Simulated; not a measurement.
**ZnIn2S4: a single-point run**

Wanted: field gradients for ZnIn2S4.

Program: an electronic-structure code. Level of theory: DFT, PBE, plane-wave PAW, default files, scalar-relativistic. These are calculated values, not measurements.

1 further run of the same task is left out (it didn't finish).

## 1. The system as given

The structure is cubic, space group Fd-3m (No. 227). The conventional cell has a = 10.752 Å, b = 10.752 Å, c = 10.752 Å, α = 90.00°, β = 90.00°, γ = 90.00°. Zn (site symmetry -43m) is surrounded by 4 S at 2.41 Å. Around In (site symmetry -3m) lie 6 S at 2.64 Å. S (site symmetry 3m) is surrounded by 1 Zn at 2.41 Å and 3 In at 2.64 Å.

Structure file:

```cif
data_structure
_symmetry_space_group_name_H-M 'P 1'
_symmetry_Int_Tables_number 1
_cell_length_a 7.6030
_cell_length_b 7.6030
_cell_length_c 7.6030
_cell_angle_alpha 60.000
_cell_angle_beta 60.000
_cell_angle_gamma 60.000
_cell_volume 310.78
loop_
_atom_site_label
_atom_site_type_symbol
_atom_site_fract_x
_atom_site_fract_y
_atom_site_fract_z
_atom_site_occupancy
Zn1 Zn 0.75000 0.75000 0.75000 1
Zn2 Zn 0.50000 0.50000 0.50000 1
In1 In 0.62500 0.12500 0.12500 1
In2 In 0.12500 0.12500 0.12500 1
In3 In 0.12500 0.62500 0.12500 1
In4 In 0.12500 0.12500 0.62500 1
S1 S 0.37061 0.37061 0.37061 1
S2 S 0.36184 0.87939 0.87939 1
S3 S 0.87939 0.87939 0.36184 1
S4 S 0.87939 0.36184 0.87939 1
S5 S 0.37061 0.37061 0.88816 1
S6 S 0.37061 0.88816 0.37061 1
S7 S 0.87939 0.87939 0.87939 1
S8 S 0.88816 0.37061 0.37061 1
```

## 2. The run

input.yaml

```yaml
crystal:
  lattice:
    - [0.0, 5.376163, 5.376163]
    - [5.376163, 0.0, 5.376163]
    - [5.376163, 5.376163, 0.0]
  atoms:
    - { symbol: Zn, position: [0.75, 0.75, 0.75] }
    - { symbol: Zn, position: [0.5, 0.5, 0.5] }
    - { symbol: In, position: [0.625, 0.125, 0.125] }
    - { symbol: In, position: [0.125, 0.125, 0.125] }
    - { symbol: In, position: [0.125, 0.625, 0.125] }
    - { symbol: In, position: [0.125, 0.125, 0.625] }
    - { symbol: S, position: [0.370612, 0.370612, 0.370612] }
    - { symbol: S, position: [0.361836, 0.879388, 0.879388] }
    - { symbol: S, position: [0.879388, 0.879388, 0.361836] }
    - { symbol: S, position: [0.879388, 0.361836, 0.879388] }
    - { symbol: S, position: [0.370612, 0.370612, 0.888164] }
    - { symbol: S, position: [0.370612, 0.888164, 0.370612] }
    - { symbol: S, position: [0.879388, 0.879388, 0.879388] }
    - { symbol: S, position: [0.888164, 0.370612, 0.370612] }
kpoints:
  mp_grid: { grid: [5, 5, 5] }
scf:
  occupations: { method: fermi_dirac, width: 0.02 }
  max_iter: 60
hamiltonian:
  xc: pbe
  pseudopotentials: { kind: paw }
output:
  forces: true
  stress: true
  populations: true
  efg:
    quadrupole_moments_barn: { Zn: 0.122, In: 0.772, S: -0.0694 }
    contact_densities: true
magnetization:
  spin_polarized: true
  initial_magnetization: 7
```

Command:

```bash
$ dft run input.yaml --threads 1 --pin off --max-ram 2560MiB --backend cpu --events-out ev --progress --plain --runs-dir out
```

**Question.** How will this run end, and is anything wrong with its input?

The run converged and reported no error, with warnings (gradients without spin orbit, seeded moment not kept). Its log warns: «the starting moments were not kept: the SCF closed with an absolute magnetisation of 7.9e-6 μB, where they sum to 7 μB in size (14 sites) ...»

In the input, magnetization.spin_polarized is true; magnetization.initial_magnetization is 7. The risk: unrealistic starting moment. The run ends with a total moment of 0.00 μB. It still converged here, which does not make the setting sound.

Run again and compare: delete magnetization.spin_polarized and magnetization.initial_magnetization (the default then holds).

Of two timed runs behind this (inputs of 14 atoms), the shorter needed 27 s of wall time and the longer 91 s, on one thread of Arm Neoverse V1. The hosts were shared, and the program was a development build.
